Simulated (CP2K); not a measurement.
BW:

```xyz
4
Lattice="4.5262 0.0000 0.0000 -3.4218 2.9627 0.0000 0.0000 0.0000 3.0951" Properties=species:S:1:pos:R:3 pbc="T T T"
W    -2.2724    2.5342    0.7738
W     3.3768    0.4284    2.3213
B     0.0672    1.6621    0.7738
B     1.0372    1.3005    2.3213
```

The cell comes from a database or a generator and needn't be the stable form of this composition.

Base run:

- Program: CP2K 2026.2
- Functional: LDA
- Potentials or basis: POTENTIAL_UZH W GTH-PBE-q14, B GTH-PBE-q3; TZVP-MOLOPT-PBE-GTH basis
- Density cutoff: 9184 eV
- k mesh: 9 × 9 × 9
- Occupations: fermi-dirac, width 0.05 eV
- Spin: no spin polarisation

Its results: band gap on the k mesh none (metal or under the smearing width); pressure -6.7 GPa; largest force 0.098 eV/Å.

**Question.** The run is repeated on the same cell with these changes: functional from LDA to PW91. What comes out?

**Answer.** Band gap on the k mesh none (metal or under the smearing width); pressure 2.3 GPa; largest force 0.053 eV/Å.

PW91 binds less tightly than LDA, so the same cell stands under more pressure.

Caveats: the potentials were made for another functional, which shifts forces and pressure; the basis of atomic orbitals isn't converged, which shifts pressures, moduli and gaps; spin-orbit coupling is left out, which moves the levels of the heavy elements (some runs).

Wall-clock times with 4 atoms in the input: LDA band structure, 2.9 min; PW91 single point, 3.2 min. They ran on one thread of Arm Neoverse V1. Launch command of the longer: `OMP_NUM_THREADS=1 cp2k.psmp -i bw_scf.inp -o bw_scf.out`. The times give a sense of scale, and aren't a controlled comparison. The hosts were shared with other jobs, which can slow a run.
